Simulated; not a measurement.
Runs of the program on TiAu. The structure is orthorhombic, space group Pmma (No. 51). Conventional cell: a = 4.615 Å, b = 2.955 Å, c = 4.948 Å, α = 90.00°, β = 90.00°, γ = 90.00°. Around Au (site symmetry mm2) lie 8 Ti at 2.83 to 2.90 Å and 4 Au at 2.89 to 2.96 Å. Ti (site symmetry mm2) has 8 Au at 2.83 to 2.90 Å and 4 Ti at 2.91 to 2.96 Å as nearest neighbours. The cell is a database's computed one.

```tsv
task	level	spin	cell	k mesh	points for each segment of the path	gap on the mesh (eV)	pressure (GPa)	relaxed volume (Å³/atom)	largest force (eV/Å)
band structure	LDA	off	as given	6 × 9 × 6	14	none	(a)	-	0.33
band structure	PBEsol	off	as given	6 × 9 × 6	14	none	-5.9	-	0.33
band structure	PBEsol	SOC, no magnetisation	as given	5 × 7 × 5	14	none	-6.7	-	0.36
band structure	RPBE	off	as given	6 × 9 × 6	14	none	(b)	-	(c)
relaxation of cell and atoms	PBEsol	off	relaxed	6 × 9 × 6	-	none	0.0	16.23	0.01
band structure	LDA	SOC, no magnetisation	as given	5 × 7 × 5	14	none	-11.1	-	0.36
relaxation of cell and atoms	LDA	off	relaxed	6 × 9 × 6	-	-	0.0	15.77	-
relaxation of cell and atoms	RPBE	off	relaxed	6 × 9 × 6	-	-	0.0	17.41	-
```

Alike in all rows: potentials or basis built-in PAW; cutoff (eV) 420; smearing fermi-dirac 0.05 eV.

Q: Fill in the values left out.

A: (a) -10.3; (b) 4.2; (c) 0.26.

Caveats: the PAW data sets come from PBE, with cores solved anew for the run's functional, which leaves a small shift of forces and pressure; spin-orbit coupling is left out, which moves the levels of the heavy elements (some runs); the plane-wave basis is chosen anew once the cell has moved, so the energies of steps on either side of that aren't comparable (some runs).

A k mesh can miss the band edges, and rows without SOC leave out spin-orbit coupling on Au.

A gap of «none» marks a metal or a gap under the smearing width.

Runs at the PBE level aren't shown here.

Timing: 8 timed runs behind this (inputs of 4 atoms) took 9.2 to 87 s of wall time each (median 27 s), on 2 threads of Intel Xeon Platinum 8259CL (Skylake/Cascade Lake). Among them: RPBE band structure, 9.2 s; LDA band structure, 9.4 s; RPBE cell relaxation, 27 s; LDA cell relaxation, 28 s; LDA band structure with spin-orbit coupling, 85 s; PBEsol band structure with spin-orbit coupling, 87 s. The times give a sense of scale, and aren't a controlled comparison. The hosts were shared with other jobs. The program was a development build.
